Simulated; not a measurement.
**Compressing CoIr**

The calculation used an electronic-structure code, DFT PBE, scalar-relativistic, plane waves, PAW. Run with 420 eV cutoff, 18×18×18 k-mesh, Gaussian smearing of 0.10 eV, collinear spin.

The relaxed crystal:

```
CELL_PARAMETERS angstrom
1.33223 0.76916 4.20541
-1.33223 0.76916 4.20541
0.00000 -1.53833 4.20541
ATOMIC_POSITIONS crystal
Co 0.00000 0.00000 0.00000
Ir 0.50000 0.50000 0.50000
```

Cell and atoms are relaxed at each pressure within the symmetry of the start, at zero temperature, so transitions that lower the symmetry aren't seen. The k-mesh given is that at zero pressure and may differ at others. a, b and c are the lengths of the cell vectors above.

Spin–orbit coupling is left out, which can shift energies with elements as heavy as these.

Pressures computed: -3, 3 GPa.

(1) At which pressure does the cell have a = 4.501, b = 4.501 and c = 4.501 Å?

## Answers

(1) About -3 GPa, where V/V0 = 1.013.

Timing: 3 of the runs behind this (inputs of 2 atoms) took 2.7 to 5.3 min of wall time each, on one thread of Arm Neoverse V1 (where recorded). For example: PBE cell relaxation, 5.3 min. Some hosts were shared with other jobs. The program was a development build.
